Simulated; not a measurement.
# GdTl: a sweep of the PAW cutoff

One table from this session's results is given with a row withheld; the runs are named, their logs left out.

Method: DFT, LDA, PAW with the program's default frozen-core files, scalar-relativistic.

### Starting point

It takes space group Pm-3m (No. 221, cubic). Conventional cell: a = 3.814 Å, b = 3.814 Å, c = 3.814 Å, α = 90.00°, β = 90.00°, γ = 90.00°. Around Gd (site symmetry m-3m) lie 8 Tl at 3.30 Å. Tl (site symmetry m-3m) has 8 Gd at 3.30 Å as nearest neighbours.

As a file:

```
Gd Tl
1.0
     3.81356    0.00000    0.00000
     0.00000    3.81356    0.00000
     0.00000    0.00000    3.81356
Gd Tl
1 1
Cartesian
  0.0000 0.0000 0.0000
  1.9068 1.9068 1.9068
```

Structure from a Materials Project entry, not relaxed further.

Atoms are numbered in the order of the input: Gd1, Tl2.

The first run:

input.yaml

```yaml
crystal:
  lattice:
    - [3.81356485, 0.0, 0.0]
    - [0.0, 3.81356485, 0.0]
    - [0.0, 0.0, 3.81356485]
  atoms:
    - { symbol: Gd, position: [0.0, 0.0, 0.0], spin: 7.0 }
    - { symbol: Tl, position: [0.5, 0.5, 0.5] }
magnetization:
  spin_polarized: true
kpoints:
  mp_grid: { grid: [10, 10, 10] }
scf:
  occupations: { method: fermi_dirac, width: 0.05 }
hamiltonian:
  xc: lda
  pseudopotentials: { kind: paw }
output:
  forces: true
  stress: true
  eigenvalues: true
  efg: { contact_densities: true }
basis:
  ecutwfc: 250
```

Steps of the session up to this table: With PAW files, cutoff 250 eV; With PAW files, cutoff 300 eV; With PAW files, cutoff 500 eV; With PAW files, cutoff 600 eV; With PAW files, cutoff 800 eV.

One table of the session follows, with a row left open; its other results are not shown here.

| cutoff (eV) | pressure (GPa) | moment Gd1 (μB) |
| --- | --- | --- |
| 250 | -2.13 | 6.77 |
| 300 | ? | ? |
| 500 | -3.76 | 7.02 |
| 600 | -3.76 | 7.02 |
| 800 | -3.76 | 7.02 |

**Question.** Estimate the row for cutoff (eV) = 300.

Worked estimate for «pressure (GPa)». A straight line through the neighbours (250, -2.13) and (500, -3.76) gives -2.13 + (-3.76 + 2.13) × (300 − 250) / (500 − 250) = -2.46; a parabola fitted to 3 rows on both sides gives -2.64.

As computed: pressure (GPa): -3.50; moment Gd1 (μB): 6.98. In «pressure (GPa)» the line misses by +1.04 and the parabola by +0.86. Between these rows the values bend or scatter more than so simple an estimate can follow.

Energies are those extrapolated to zero smearing.

To keep in mind: No U acts on the open f shell, so these are results of the method and may differ from the real material's. Other magnetic orders may lie lower; this is the state that the run reached. Warnings in the runs' records: gradients without spin orbit, cutoff below recommended.

Cost: 5 timed runs behind this (inputs of 2 atoms) needed 11 to 32 s of wall time each (median 20 s), on one thread (processor not recorded). The program was a development build.
